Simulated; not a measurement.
WO3 — electrostatic potentials at the O nuclei

Cell: a computed structure from the Materials Project (it need not be an observed phase) whose atoms were relaxed with PBE, the cell held.

Space group P4/ncc:1 (No. 130); a = 5.2366, c = 7.8992 Å.

```
site  Wyckoff  site symmetry       x       y       z
   W       4c            4..  0.0000  0.5000  0.2161
  O5       8f            ..2  0.2982  0.2982  0.7500
 O13       4c            4..  0.0000  0.5000  0.9938
```

One atom of each set is listed.

Method: Kohn–Sham DFT, PBE, plane waves and PAW (field gradients read without the response of the frozen cores, which leaves them typically 4 to 6 % off), scalar-relativistic, 420 eV cutoff, Γ-centred 4×4×3 k-points, Fermi–Dirac smearing 0.02 eV.

The potential at a nucleus is that of all electrons and the other nuclei. A higher potential binds the core electrons more strongly, so differences between sites of one element are the initial-state part of core-level shifts.

(1) Rank the O sites by the potential at the nucleus, lowest first, and give each against the lowest.
A. O5: 2 W at 1.90 Å, angle 158°
B. O13: 2 W at 1.76–2.19 Å, angle 180°

Answers

(1) A (0.00 V), B (0.22 V).

Cost: the run behind this (16 atoms in its input) needed 20 s of wall time on one thread of AMD EPYC 9R14 (Zen 4), with a peak memory of 0.59 GiB. Command: `dft run input.yaml --threads 1 --pin off --max-ram 3072MiB --backend cpu --events-out ev --progress --plain --runs-dir out`. The host was shared with other jobs. The program was a development build.
